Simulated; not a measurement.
**Ca4Al6WO16: Field gradients at the nuclei**

The cell is a computed structure from the Materials Project (it need not be an observed phase).

Space group I-43m (No. 217); a = 9.4602 Å.

| site | Wyckoff | site symmetry | x | y | z |
| --- | --- | --- | --- | --- | --- |
| Ca | 8c | .3m | 0.2490 | 0.2490 | 0.7510 |
| Al | 12d | -4.. | 0.2500 | 0.5000 | 0.0000 |
| W | 2a | -43m | 0.0000 | 0.0000 | 0.0000 |
| O12 | 24g | ..m | 0.9563 | 0.3466 | 0.3466 |
| O23 | 8c | .3m | 0.3896 | 0.3896 | 0.3896 |

One atom of each set is listed; the run and its k-mesh use a cell of 27 atoms with edges of 8.19, 8.19, 8.19 Å.

All values are calculated (DFT, PBE, plane waves and PAW, scalar-relativistic, 420 eV cutoff, Γ-centred 3×3×3 k-points, Fermi–Dirac smearing 0.02 eV), not measured.

V_zz is the principal component of the electric field gradient with the largest magnitude, η = (V_xx − V_yy)/V_zz and C_Q = eQV_zz/h.

Ca-43: I = 7/2, Q = -40.80 mb; ²⁷Al: I = 5/2, Q = 146.6 mb; ¹⁷O: I = 5/2, Q = -25.58 mb. Nuclear quadrupole moments: year-2017 set (Pyykkö).

| site | atoms | first shell | V_zz (10²¹ V/m²) | η | C_Q (MHz) |
| --- | --- | --- | --- | --- | --- |
| Ca | 4 | 4 O at 2.27–2.34 Å; also 3 O at 3.07 Å | 3.21 | 0.00 | -3.17 |
| Al | 6 | 4 O at 1.76 Å | 1.06 | 0.00 | 3.76 |
| W | 1 | 4 O at 1.81 Å | 0.00 | – | – |
| O12 | 12 | 2 Al at 1.76 Å, angle 143°; also 1 Ca at 2.34 Å | 3.12 | 0.55 | -1.93 |
| O23 | 4 | 1 W at 1.81 Å, 1 Ca at 2.27 Å, angle 180° | 1.76 | 0.00 | -1.09 |

An axis of threefold or higher order runs through Ca, Al and O23, so V_zz lies along it and η is zero. W sits on a cubic site, where every gradient vanishes. At O12 V_zz runs parallel to the line that joins its two neighbours (within 1°).

W has no stable isotope with a ground-state quadrupole moment in the table, so no C_Q is given.

The largest force is 1.1 eV/Å, so the atoms aren't at the calculated equilibrium and relaxing them would move these values. Without spin–orbit coupling the gradients at and beside W can be off by some per cent, at some sites by more.

Hardware: 1 thread of Arm Neoverse V1 (aarch64; 8 cores open to the job, memory cap 2.5 GiB, no GPU), a shared host with a load of 0.6 a core. Wall time 35 s, CPU time 35 s, peak memory 0.73 GiB.
